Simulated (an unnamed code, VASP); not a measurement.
Hf3N4 in VASP and in the unnamed code

INCAR

```
PREC = Accurate
ENCUT = 520
EDIFF = 1E-8
ISMEAR = -1
SIGMA = 0.02
LREAL = False
LASPH = True
NELM = 60
ALGO = Fast
ISIF = 2
LWAVE = False
LCHARG = False
GGA = PE
LEFG = True
NBANDS = 63
```

The input KPOINTS:

```
Automatic mesh
0
Gamma
  6 6 6
```

POSCAR

```
Hf3N4
1.0
    0.0000000000      4.5084941700      4.5084941700
    4.5084941700      0.0000000000      4.5084941700
    4.5084941700      4.5084941700      0.0000000000
Hf N
6 8
Direct
    0.1250000000      0.1250000000      0.6250000000
    0.1250000000      0.1250000000      0.1250000000
    0.7500000000      0.7500000000      0.7500000000
    0.1250000000      0.6250000000      0.1250000000
    0.5000000000      0.5000000000      0.5000000000
    0.6250000000      0.1250000000      0.1250000000
    0.3672131233      0.3672131233      0.8983606300
    0.3672131233      0.8983606300      0.3672131233
    0.8983606300      0.3672131233      0.3672131233
    0.3672131233      0.3672131233      0.3672131233
    0.8827868767      0.8827868767      0.8827868767
    0.3516393700      0.8827868767      0.8827868767
    0.8827868767      0.8827868767      0.3516393700
    0.8827868767      0.3516393700      0.8827868767
```

Input for the unnamed code:

```yaml
crystal:
  lattice:
    - [0.0, 4.50849417, 4.50849417]
    - [4.50849417, 0.0, 4.50849417]
    - [4.50849417, 4.50849417, 0.0]
  atoms:
    - { symbol: Hf, position: [0.125, 0.125, 0.625] }
    - { symbol: Hf, position: [0.125, 0.125, 0.125] }
    - { symbol: Hf, position: [0.75, 0.75, 0.75] }
    - { symbol: Hf, position: [0.125, 0.625, 0.125] }
    - { symbol: Hf, position: [0.5, 0.5, 0.5] }
    - { symbol: Hf, position: [0.625, 0.125, 0.125] }
    - { symbol: "N", position: [0.3672131233, 0.3672131233, 0.89836063] }
    - { symbol: "N", position: [0.3672131233, 0.89836063, 0.3672131233] }
    - { symbol: "N", position: [0.89836063, 0.3672131233, 0.3672131233] }
    - { symbol: "N", position: [0.3672131233, 0.3672131233, 0.3672131233] }
    - { symbol: "N", position: [0.8827868767, 0.8827868767, 0.8827868767] }
    - { symbol: "N", position: [0.35163937, 0.8827868767, 0.8827868767] }
    - { symbol: "N", position: [0.8827868767, 0.8827868767, 0.35163937] }
    - { symbol: "N", position: [0.8827868767, 0.35163937, 0.8827868767] }
kpoints:
  mp_grid: { grid: [6, 6, 6] }
scf:
  occupations: { method: fermi_dirac, width: 0.02 }
hamiltonian:
  xc: pbe
  pseudopotentials: { kind: paw }
output:
  forces: true
  stress: true
  populations: true
  efg:
    quadrupole_moments_barn: { Hf: 3.365, "N": 0.02044 }
    contact_densities: true
  write_density: true
  write_potential: true
  elf: true
  volumetric_format: npy
```

The cell comes from a database or a generator and needn't be the stable form of this composition.

Alike in both runs: task electric field gradients; functional PBE; k mesh 6 × 6 × 6; occupations fermi-dirac, width 0.02 eV; no spin polarisation.

```csv
,VASP,unnamed code
version,VASP 6.6.1,unnamed code
potentials or method,"VASP PAW PBE potentials, release 64 (Hf_pv, N)","plane-wave PAW, scalar-relativistic"
plane-wave cutoff (eV),520,420
valence electrons in the cell,100,196
```

|  | VASP | unnamed code | unnamed code less VASP |
| --- | --- | --- | --- |
| gap on the k mesh at the Fermi level (eV) | 0.90 | 0.88 | -0.018 |
| pressure (GPa) | 3.6 | 5.4 | +1.80 |
| rms of the force components (eV/Å) | 0.014 | 0.042 | +0.0275 |
| Vzz of the field gradient on the site that differs most (V/Å²) | -65.2 | -73.1 | -7.92 |

Atom by atom the forces differ by 0.027 eV/Å (rms over components). The two sets of potentials don't hold the same shells in valence. The unnamed code warned: «gradients_without_spin_orbit».

Caveats: spin-orbit coupling is left out, which moves the levels of the heavy elements. As with any semilocal functional, this PBE gap is likely too small. A k mesh can miss the band edges.

How long it took:

- unnamed code: 23 s of wall time on 1 thread of an Intel Xeon 6975P-C (Granite Rapids), started by `dft run input.yaml --threads 1 --pin off --max-ram 2560MiB --backend cpu --events-out ev --progress --plain --runs-dir out`.

Each run was timed once on a shared host, so it is rough. A time includes anything else that the run computed. The unnamed code was a development build.
